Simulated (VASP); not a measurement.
# YbP (Fm-3m) in VASP: further runs, part 2 of 2

VASP 6.6.1. Earlier steps stand in the parts before.

## (3) Electric field gradients, PBEsol

Contents of INCAR:

```
SYSTEM = YbP
ALGO = Normal ; EDIFF = 1E-8
ENCUT = 520 ; GGA = PS
ISIF = 2 ; ISMEAR = -1
LASPH = .True. ; LCHARG = .False.
LEFG = .True. ; LREAL = .False.
LWAVE = .False. ; NBANDS = 22
NELM = 100 ; PREC = Accurate
SIGMA = 0.03
```

Contents of KPOINTS:

```
k-points
0
Gamma
  12 12 12
  0 0 0
```

Contents of POSCAR:

```
YbP
1.0
    0.0000000000      2.9001160000      2.9001160000
    2.9001160000      0.0000000000      2.9001160000
    2.9001160000      2.9001160000      0.0000000000
Yb P
1 1
Direct
    0.5000000000      0.5000000000      0.5000000000
    0.0000000000      0.0000000000      0.0000000000
```

Potentials or basis: VASP PAW PBE potentials, release 64 (Yb, P).

Command:

```sh
cat potpaw_PBE.64/Yb/POTCAR potpaw_PBE.64/P/POTCAR > POTCAR
mpirun -np 1 vasp_std > vasp.out
```

OUTCAR:

```text
SYSTEM = YbP
   EDIFF = 1E-8
   ENCUT = 520
   GGA = PS
   ISIF = 2
   ISMEAR = -1
   LASPH = .True.
   LREAL = .False.
   NELM = 100
   PREC = Accurate

 ion  position               nearest neighbor table
   1  0.500  0.500  0.500-   2 2.90   2 2.90   2 2.90   2 2.90   2 2.90   2 2.90
   2  0.000  0.000  0.000-   1 2.90   1 2.90   1 2.90   1 2.90   1 2.90   1 2.90

  LATTYP: Found a face centered cubic cell.
 ALAT       =     5.8002320000

  Lattice vectors:

 A1 = (   0.0000000000,   2.9001160000,   2.9001160000)
[... 813 lines left out ...]
  ---------------------------------------------------
  free  energy   TOTEN  =       -11.9910235900 eV

  energy  without entropy=      -11.9800165096  energy(sigma->0) =      -11.98552005

 Electric field gradients (V/A^2)
---------------------------------------------------------------------
 ion       V_xx      V_yy      V_zz      V_xy      V_xz      V_yz
---------------------------------------------------------------------
   1       0.000     0.000     0.000     0.002     0.002     0.002
   2      -0.000     0.000     0.000    -0.000    -0.000    -0.000
---------------------------------------------------------------------

 Electric field gradients after diagonalization (V/A^2)
 (convention: |V_zz| > |V_xx| > |V_yy|)
----------------------------------------------------------------------
 ion       V_xx      V_yy      V_zz     asymmetry (V_yy - V_xx)/ V_zz
----------------------------------------------------------------------
   1      -0.002    -0.002     0.004       0.000
   2       0.000     0.000    -0.000       0.000
----------------------------------------------------------------------

           NMR quadrupolar parameters

 Cq : quadrupolar parameter    Cq=e*Q*V_zz/h
 eta: asymmetry parameters     (V_yy - V_xx)/ V_zz
 Q  : nuclear electric quadrupole moment in mb (millibarn)
----------------------------------------------------------------------
 ion       Cq(MHz)       eta       Q (mb)
----------------------------------------------------------------------
   1       0.000       0.000       1.000
   2      -0.000       0.000       1.000
----------------------------------------------------------------------
```

OSZICAR:

```text
N       E                     dE             d eps       ncg     rms          rms(c)
DAV:   1     0.158031574068E+03    0.15803E+03   -0.99462E+03  4520   0.795E+03
DAV:   2     0.119244085922E+02   -0.14611E+03   -0.13846E+03  4312   0.777E+02
[... 21 lines left out ...]
DAV:  24    -0.119910236928E+02    0.98584E-07   -0.12940E-06  5666   0.154E-02    0.242E-02
DAV:  25    -0.119910237790E+02   -0.86152E-07   -0.14591E-07  5882   0.138E-02    0.237E-02
DAV:  26    -0.119910236292E+02    0.14981E-06   -0.21058E-07  5060   0.239E-02    0.739E-03
DAV:  27    -0.119910235975E+02    0.31652E-07   -0.21907E-08  2890   0.771E-03    0.153E-03
DAV:  28    -0.119910235863E+02    0.11213E-07   -0.91591E-09  3240   0.257E-03    0.183E-04
DAV:  29    -0.119910235900E+02   -0.37498E-08   -0.22973E-08  3560   0.110E-03
   1 F= -.11991024E+02 E0= -.11985520E+02  d E =-.110071E-01
```

stdout:

```text
POSCAR found type information on POSCAR YbP
 POSCAR found :  2 types and       2 ions
 scaLAPACK will be used
 -----------------------------------------------------------------------------
|                                                                             |
|                                                                             |
|     You enforced a specific xc type in the INCAR file but a different       |
|     I HOPE YOU KNOW WHAT YOU ARE DOING!                                     |
|                                                                             |
 -----------------------------------------------------------------------------

 LDA part: xc-table for (Slater+PW92), standard interpolation
 POSCAR, INCAR and KPOINTS ok, starting setup
 FFT: planning ... GRIDC
 FFT: planning ... GRID_SOFT
 FFT: planning ... GRID
 WAVECAR not read
 entering main loop
ion   1

ion   2
```

Run time: 2.3 min. Hardware: 1 thread of Intel Xeon Platinum 8488C (Sapphire Rapids), shared host; peak memory 0.24 GiB.

Results:

* Free energy: -11.9910 eV
* Pressure: -8.2 GPa
* Band gap on the k mesh: none (metal or under the smearing width)

Electric field gradients, principal values (V/Å²):
```
atom     Vxx     Vyy    Vzz
1 Yb  -0.002  -0.002  0.004
 2 P   0.000   0.000  0.000
```

Caveat: the PAW data sets were made with another functional, which shifts forces and pressure a little; without U or exact exchange the f levels are misplaced, which can close gaps and shift moments and volumes.
